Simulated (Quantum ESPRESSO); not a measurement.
The system is SiC (Moissanite 3C).

```
Si C
1.0
     0.00000    2.17900    2.17900
     2.17900    0.00000    2.17900
     2.17900    2.17900    0.00000
Si C
1 1
Direct
  0.00000 0.00000 0.00000
  0.75000 0.75000 0.75000
```

* Program: Quantum ESPRESSO 7.5
* Task: phonons
* Functional: LDA
* Potentials or basis: GBRV 1.5 LDA
* Cutoff: 612 eV
* Density cutoff: 4898 eV
* k mesh: 6 × 6 × 6, shifted
* Occupations: fermi-dirac, width 0.05 eV
* Spin: no spin polarisation
* Form of the LDA correlation: PZ81
* Mixing beta: 0.5
* Most SCF iterations: 120
* SCF threshold: 4e-10 Ry

The cell and the atoms were relaxed first, to 10.14 Å³/atom (a = 3.061 Å, b = 3.061 Å, c = 3.061 Å, α = 60.00°, β = 60.00°, γ = 60.00°), and the response was taken there.

The first run showed a gap, so the response started from a second, tighter run with fixed occupations.

Task: What is the highest optical frequency at the zone centre, leaving out the macroscopic field of polar modes?

Result: 798 cm⁻¹, a mode of symmetry T2 (IR and Raman). With the field the highest mode lies at 974 cm⁻¹.

Optical modes at Γ, degenerate ones joined, polar ones without the macroscopic field:
```csv
cm⁻¹,components,symmetry,active in,"IR intensity, summed ((D/Å)²/amu)"
798,3,T2,IR and Raman,61.37
```

Zone-centre frequencies without and with the macroscopic field along z (cm⁻¹):
```
                optical modes in rising order
       without                    798 798 798
with the field                    798 798 974
```

Born effective charge tensors (e):
atom 1, Si
```
2.73 0.00 0.00
0.00 2.73 0.00
0.00 0.00 2.73
```
atom 2, C
```
-2.73  0.00  0.00
 0.00 -2.73  0.00
 0.00  0.00 -2.73
```

Cost: the LDA phonon run behind this took 33 s of wall time on one thread of Intel Xeon 6975P-C (Granite Rapids). The host was shared, so the time is rough.
